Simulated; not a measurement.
H2O on the (001) surface of PtS2, space group P-3m1 (No. 164) (top face towards +c; held atoms: 1, 2, 3, 4), one molecule per 44.5 Å². Starting structure (heteroatom down, lowest atom O over a bridge S-S site; the molecule's atoms stand last):

```
CELL_PARAMETERS angstrom
7.16662 0.00000 0.00000
-3.58331 6.20647 0.00000
0.00000 0.00000 21.01894
ATOMIC_POSITIONS crystal
S 0.33333 0.16667 0.38061
S 0.33333 0.66667 0.38061
S 0.83333 0.16667 0.38061
S 0.83333 0.66667 0.38061
Pt 0.00000 0.00000 0.43854
Pt 0.00000 0.50000 0.43854
Pt 0.50000 0.00000 0.43854
Pt 0.50000 0.50000 0.43854
S 0.16667 0.33333 0.49648
S 0.16667 0.83333 0.49648
S 0.66667 0.33333 0.49648
S 0.66667 0.83333 0.49648
O 0.41667 0.83333 0.56309
H 0.47657 0.76712 0.59193
H 0.35676 0.89955 0.59193
```

Level of theory: DFT PBE+D3(BJ), scalar-relativistic, plane waves, PAW. Settings: cutoff 420 eV, Γ-centred mesh 3×3×1 on the computed 15-atom cell, Gaussian smearing of 0.05 eV; no spin polarisation. A dipole correction removes the field between periodic images along c.

E_ads is per molecule, from the clean relaxed slab and the free relaxed molecule; negative means bound; no zero-point or thermal terms, forces under 0.04 eV/Å, and the free molecule is spin-polarised where open-shell. Heights count from the highest slab atom.

(1) What does it relax to?

Each end is the local minimum that its start leads to.

Answers

(1) E_ads = -0.20 eV; the molecule stays whole. Final structure after 18 steps:

```xyz
15
Lattice="7.1666 0.0000 0.0000 -3.5833 6.2065 0.0000 0.0000 0.0000 21.0189" Properties=species:S:1:pos:R:3 pbc="T T T"
S     1.7917    1.0344    8.0000
S     0.0000    4.1376    8.0000
S     5.3750    1.0344    8.0000
S     3.5833    4.1376    8.0000
Pt   -0.0006    0.0052    9.2106
Pt   -1.7903    3.1018    9.2216
Pt    3.5835    0.0013    9.2194
Pt    1.7902    3.1020    9.2220
S    -0.0001    2.0600   10.4399
S    -1.7991    5.1771   10.4272
S     3.5833    2.0693   10.4385
S     1.7993    5.1773   10.4289
O    -0.0109    4.0831   12.9923
H     0.7542    4.6617   12.8336
H    -0.7756    4.6399   12.7645
```

Wall-clock times, where recorded: PBE+D3(BJ) cell relaxation (3 atoms), 22 s on one thread; PBE+D3(BJ) single point (3 runs, 3 to 15 atoms), 5 to 29 s each on 2 threads; PBE+D3(BJ) relaxation (4 runs, 12 to 15 atoms), 19 s to 12 min each on 2 threads. They ran on various Arm Neoverse and Intel Xeon processors. Launch command of the longest: `dft run input.yaml --threads 2 --pin off --max-ram 5120MiB --backend cpu --events-out ev --progress --plain --runs-dir out`. This isn't a like-for-like benchmark. The hosts were shared with other jobs. The program was a development build.
